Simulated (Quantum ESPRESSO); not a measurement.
ScS under changes of volume

One of the cells (17.233 Å³/atom); the others are scaled copies at fixed shape and fractional positions:

```
Sc S
1.0
     0.00000    2.58300    2.58300
     2.58300    0.00000    2.58300
     2.58300    2.58300    0.00000
Sc S
1 1
Cartesian
  2.5830 2.5830 2.5830
  0.0000 0.0000 0.0000
```

* Program: Quantum ESPRESSO 7.5
* Functional: rev-vdW-DF2
* Potentials or basis: PseudoDojo 0.4.1 SR PBE standard
* Cutoff: 1061 eV
* Density cutoff: 4245 eV
* k mesh: 9 × 9 × 9
* Occupations: fermi-dirac, width 0.05 eV
* Spin: no spin polarisation

```csv
volume (Å³/atom),energy over the lowest point (meV/atom),pressure (GPa)
16.199,33.55,9.2
16.544,16.92,6.3
16.889,6.17,3.7
17.233,0.70,1.4
17.578,0.00,-0.7
17.923,3.59,-2.6
18.267,?,?
```

Problem. What does the run at 18.267 Å³/atom give?

Solution. Energy over the lowest point 11.06 meV/atom; pressure -4.3 GPa.

Worked out: A Birch-Murnaghan fit of order 3 (a polynomial in V^(-2/3)) to the other rows has its minimum at 17.46 Å³/atom with B0 = V·E''(V) = 105 GPa and B' = 4.2. It gives 11.04 meV/atom at 18.267 Å³/atom, against the run's 11.06, and -dE/dV = -4.3 GPa, against -4.3.

Energies are extrapolated to zero smearing.

Caveats: the potentials were made for another functional, which shifts forces and pressure.

Timing: 7 timed runs behind this (rev-vdW-DF2 single point; inputs of 2 atoms) took 80 to 83 s of wall time each (median 82 s), on one thread of Arm Neoverse V1. Launch command: `OMP_NUM_THREADS=1 pw.x -in pw.in > pw.out`. The hosts were shared with other jobs, which can slow a run.
